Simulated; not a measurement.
Cs2MgCl4: field gradients at two levels of theory

Cell: a Materials Project structure (computed, not necessarily an observed phase), atoms as given.

```cif
data_Cs2MgCl4
_symmetry_space_group_name_H-M 'Pnma'
_symmetry_Int_Tables_number 62
_cell_length_a 9.8340
_cell_length_b 7.4736
_cell_length_c 13.3211
_cell_angle_alpha 90.000
_cell_angle_beta 90.000
_cell_angle_gamma 90.000
loop_
_atom_site_label
_atom_site_type_symbol
_atom_site_symmetry_multiplicity
_atom_site_Wyckoff_symbol
_atom_site_fract_x
_atom_site_fract_y
_atom_site_fract_z
Cs1 Cs 4 c 0.8662 0.7500 0.9142
Cs4 Cs 4 c 0.5188 0.7500 0.1792
Mg Mg 4 c 0.7290 0.2500 0.0771
Cl13 Cl 8 d 0.3224 0.9982 0.3479
Cl14 Cl 4 c 0.9934 0.2500 0.4101
Cl17 Cl 4 c 0.3142 0.2500 0.5865
```

One atom of each set is listed.

First run. All values are calculated (DFT, PBE, plane waves and PAW, scalar-relativistic, 420 eV cutoff, Γ-centred 3×4×2 k-points, Fermi–Dirac smearing 0.02 eV), not measured.

```
site  V_zz (10²¹ V/m²)     η
 Cs1              2.15  0.22
 Cs4             -3.74  0.93
  Mg             -0.36  0.99
Cl13              4.58  0.17
Cl14              5.66  0.02
Cl17              4.85  0.11
```

Second run. The same atoms and settings, except that the functional is r2SCAN and the cutoff is 500 eV.

Task: Given the first result, estimate the second.

Result: 

```json
{"site": "Cs1", "V_zz": "2.47", "η": "0.30", "change of V_zz": "+0.32"}
{"site": "Cs4", "V_zz": "-4.08", "η": "0.98", "change of V_zz": "-0.34"}
{"site": "Mg", "V_zz": "0.35", "η": "0.96", "change of V_zz": "–"}
{"site": "Cl13", "V_zz": "4.07", "η": "0.15", "change of V_zz": "-0.51"}
{"site": "Cl14", "V_zz": "5.00", "η": "0.02", "change of V_zz": "-0.66"}
{"site": "Cl17", "V_zz": "4.37", "η": "0.14", "change of V_zz": "-0.48"}
```

The largest change of V_zz along a kept axis is on Cl14, from 5.66 to 5.00. In per cent, |V_zz| changes by +9 to +15 on Cs, -12 to -10 on Cl (all sites that start above 0.5). On Mg the largest principal value lies along another axis in the second run, so the two V_zz can't be compared directly.

Without spin–orbit coupling (the program notes it for Cs) the gradients can shift by some per cent, and by up to a factor of two, as the program warns.

Of two timed runs behind this (inputs of 28 atoms), the shorter took 81 s of wall time and the longer 3.1 min, on one thread of Intel Xeon 6975P-C (Granite Rapids). Launch command: `dft run input.yaml --threads 1 --pin off --max-ram 3072MiB --backend cpu --events-out ev --progress --plain --runs-dir out`. The hosts were shared, and the program was a development build.
